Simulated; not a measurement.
A (100) slab of IrW (Pmma (No. 51)), 5 planes, outer planes IrW (top) and IrW (bottom), with 10 atoms (Ir5W5) in a surface cell of A = 13.507 Å², as cut from the bulk:

```xyz
10
Lattice="2.7820 0.0000 0.0000 0.0000 4.8549 0.0000 0.0000 0.0000 23.9702" Properties=species:S:1:pos:R:3 pbc="T T T"
Ir    1.3910    1.5710    7.5000
W     0.0000    4.0192    7.5000
Ir    1.3910    3.2839    9.7425
W     0.0000    0.8356    9.7425
Ir    1.3910    1.5710   11.9851
W     0.0000    4.0192   11.9851
Ir    1.3910    3.2839   14.2276
W     0.0000    0.8356   14.2276
Ir    1.3910    1.5710   16.4702
W     0.0000    4.0192   16.4702
```

Method: DFT PBE, scalar-relativistic, plane waves, PAW. Cutoff 420 eV; k points 12×7×1 on the computed 10-atom cell (Γ-centred); Gaussian smearing, width 0.10 eV; no spin polarisation. The cell repeats along c with a dipole correction in the vacuum.

Against the same 10 atoms in the bulk, the slab as cut lies 4.755 eV higher and the relaxed slab 4.535 eV higher.

Problem. Work out the surface energy before and after relaxation.

Solution. The slab has two faces, so γ = (E_slab − N·E_bulk)/(2A), the mean of both. As cut: 4.755/(2 × 13.507) = 0.1760 eV/Å², and 1 eV/Å² = 16.02 J/m², so γ = 2.82 J/m². Relaxed: 4.535/(2 × 13.507) = 0.1679 eV/Å² = 2.69 J/m². Relaxation recovers 5 % of the cost of cutting.

Problem. What is the ideal work of this cut, per area?

Solution. Griffith's ideal work is 2γ: 5.64 J/m² if the new faces stay rigid, 5.38 J/m² if they relax. One thickness was run, 5 planes, so γ can still shift with it.

Wall time of the runs, where recorded: PBE single point (2 runs, 4 to 10 atoms), 12 to 95 s each on one thread (processor not recorded); PBE cell relaxation (4 atoms), 88 s on one thread of Intel Xeon 6975P-C (Granite Rapids); PBE relaxation (10 atoms), 8.8 min on one thread (processor not recorded). This isn't a like-for-like benchmark. Some hosts were shared, and the program was a development build.
